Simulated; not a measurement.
HgBr, DFT, PBEsol, PAW with the program's default frozen-core files, scalar-relativistic, run on 1 thread of Arm Neoverse V1 on a shared host.

The cell comes from COD entry 1011070, which wasn't checked; take it as a given geometry. It is an old determination, and later ones may differ. The listed cell was then made from it by scaling, straining or moving an atom.

Command: `dft run input.yaml --threads 1 --pin off --max-ram 4096MiB --backend cpu --events-out ev --progress --plain --runs-dir out`

```yaml
crystal:
  lattice:
    - [-2.33, 2.33, 5.6156]
    - [2.33, -2.33, 5.6156]
    - [2.33, 2.33, -5.6156]
  atoms:
    - { symbol: Hg, position: [0.108, 0.108, 0.0] }
    - { symbol: Hg, position: [0.892, 0.892, 0.0] }
    - { symbol: Br, position: [0.358, 0.358, 0.0] }
    - { symbol: Br, position: [0.642, 0.642, 0.0] }
kpoints:
  mp_grid: { grid: [7, 7, 7] }
scf:
  occupations: { method: fermi_dirac, width: 0.02 }
hamiltonian:
  xc: pbesol
  pseudopotentials: { kind: paw }
output:
  forces: true
  stress: true
  eigenvalues: true
  efg: { contact_densities: true }
  write_density: true
  write_potential: true
  elf: true
  volumetric_format: npy
```

(1) How large is the problem that the program sets up?

(2) About how long does it take, and how much memory does it use?

(3) And the same cell and mesh by all-electron PAW (datasets made for this crystal), asked for forces, stress, eigenvalues, efg, on the same hardware?

Results:

(1) 40 irreducible k-points, 2355 plane waves at Γ, 33 bands.

(2) 13 s of wall time for 7 SCF iterations, with a peak of 0.52 GiB. Times on shared machines scatter by tens of per cent.

(3) 22 s, peak memory 0.68 GiB.
